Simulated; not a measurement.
Geometry optimisation: input, command and trajectory.

```yaml
crystal:
  lattice:
    - [2.4549767645, 1.4173814958, 4.5270045754]
    - [-2.4549767645, 1.4173814958, 4.5270045754]
    - [0.0, -2.8347629916, 4.5270045754]
  atoms:
    - { symbol: Mn, position: [0.15711607, 0.15711607, 0.15711607], spin: 2.67 }
    - { symbol: Mn, position: [0.84288393, 0.84288393, 0.84288393], spin: 2.67 }
    - { symbol: Ni, position: [0.35272129, 0.35272129, 0.35272129], spin: -1.72 }
    - { symbol: Ni, position: [0.64727871, 0.64727871, 0.64727871], spin: -1.72 }
    - { symbol: O, position: [0.22897412, 0.9459582, 0.5609324] }
    - { symbol: O, position: [0.5609324, 0.22897412, 0.9459582] }
    - { symbol: O, position: [0.9459582, 0.5609324, 0.22897412] }
    - { symbol: O, position: [0.77102588, 0.0540418, 0.4390676] }
    - { symbol: O, position: [0.0540418, 0.4390676, 0.77102588] }
    - { symbol: O, position: [0.4390676, 0.77102588, 0.0540418] }
basis:
  ecutwfc: 500
kpoints:
  mp_grid: { grid: [6, 6, 6] }
hamiltonian:
  xc: r2scan
scf:
  occupations: { method: gaussian, width: 0.02 }
output:
  forces: true
  stress: true
  eigenvalues: true
  populations: true
magnetization:
  spin_polarized: true
relax:
  adjacent_minimum: "off"
  f_tol: 0.01
  max_steps: 40
```

```bash
dft run input.yaml --threads 2 --pin off --max-ram 5120MiB --backend cpu --events-out ev --progress --plain --runs-dir out
```

The calculation used DFT r2SCAN, scalar-relativistic, plane waves, PAW.

Of 5 frames 4 are shown, positions in Å and forces in eV/Å; the SCF threshold varies from step to step.

```xyz
10
Lattice="2.4550 1.4174 4.5270 -2.4550 1.4174 4.5270 0.0000 -2.8348 4.5270" Properties=species:S:1:pos:R:3:forces:R:3 pbc="T T T" step=1 free_energy_over_end_meV_per_atom=2.52
Mn    0.0000    0.0000    2.1338    0.0000    0.0000   -0.3715
Mn    0.0000    0.0000   11.4472    0.0000    0.0000    0.3715
Ni    0.0000    0.0000    4.7903    0.0000    0.0000    0.3718
Ni    0.0000    0.0000    8.7907    0.0000    0.0000   -0.3718
O    -1.7602    0.0752    7.8583   -0.1142    0.0295   -0.1400
O     0.8149   -1.5620    7.8583    0.0315   -0.1136   -0.1400
O     0.9452    1.4868    7.8583    0.0827    0.0841   -0.1400
O     1.7602   -0.0752    5.7227    0.1142   -0.0295    0.1400
O    -0.9452   -1.4868    5.7227   -0.0827   -0.0841    0.1400
O    -0.8149    1.5620    5.7227   -0.0315    0.1136    0.1400
10
Lattice="2.4550 1.4174 4.5270 -2.4550 1.4174 4.5270 0.0000 -2.8348 4.5270" Properties=species:S:1:pos:R:3:forces:R:3 pbc="T T T" step=2 free_energy_over_end_meV_per_atom=0.68
Mn    0.0000    0.0000    2.1214    0.0000    0.0000   -0.1736
Mn    0.0000    0.0000   11.4596    0.0000    0.0000    0.1736
Ni    0.0000    0.0000    4.8048    0.0000    0.0000    0.2167
Ni    0.0000    0.0000    8.7762    0.0000    0.0000   -0.2167
O    -1.7660    0.0834    7.8556   -0.0262   -0.0705   -0.0676
O     0.8108   -1.5712    7.8556    0.0742    0.0125   -0.0676
O     0.9553    1.4877    7.8556   -0.0480    0.0580   -0.0676
O     1.7660   -0.0834    5.7254    0.0262    0.0705    0.0676
O    -0.9553   -1.4877    5.7254    0.0480   -0.0580    0.0676
O    -0.8108    1.5712    5.7254   -0.0742   -0.0125    0.0676
10
Lattice="2.4550 1.4174 4.5270 -2.4550 1.4174 4.5270 0.0000 -2.8348 4.5270" Properties=species:S:1:pos:R:3:forces:R:3 pbc="T T T" step=3 free_energy_over_end_meV_per_atom=0.11
Mn    0.0000    0.0000    2.1163    0.0000    0.0000   -0.0439
Mn    0.0000    0.0000   11.4647    0.0000    0.0000    0.0439
Ni    0.0000    0.0000    4.8185    0.0000    0.0000    0.0805
Ni    0.0000    0.0000    8.7625    0.0000    0.0000   -0.0805
O    -1.7697    0.0834    7.8534    0.0248   -0.0524   -0.0038
O     0.8126   -1.5744    7.8534    0.0330    0.0477   -0.0038
O     0.9571    1.4909    7.8534   -0.0578    0.0047   -0.0038
O     1.7697   -0.0834    5.7277   -0.0248    0.0524    0.0038
O    -0.9571   -1.4909    5.7277    0.0578   -0.0047    0.0038
O    -0.8126    1.5744    5.7277   -0.0330   -0.0477    0.0038
10
Lattice="2.4550 1.4174 4.5270 -2.4550 1.4174 4.5270 0.0000 -2.8348 4.5270" Properties=species:S:1:pos:R:3:forces:R:3 pbc="T T T" step=5 free_energy_over_end_meV_per_atom=0.00
Mn    0.0000    0.0000    2.1159    0.0000    0.0000    0.0008
Mn    0.0000    0.0000   11.4651    0.0000    0.0000   -0.0008
Ni    0.0000    0.0000    4.8256    0.0000    0.0000    0.0037
Ni    0.0000    0.0000    8.7554    0.0000    0.0000   -0.0037
O    -1.7687    0.0810    7.8528    0.0003   -0.0078    0.0036
O     0.8142   -1.5722    7.8528    0.0066    0.0042    0.0036
O     0.9545    1.4913    7.8528   -0.0069    0.0036    0.0036
O     1.7687   -0.0810    5.7282   -0.0003    0.0078   -0.0036
O    -0.9545   -1.4913    5.7282    0.0069   -0.0036   -0.0036
O    -0.8142    1.5722    5.7282   -0.0066   -0.0042   -0.0036
```

Time: 3.4 min on 2 threads of Intel(R) Xeon(R) Processor @ 2.70GHz, on a shared host, peak memory 1.3 GiB.

The state reached may not be the lowest one.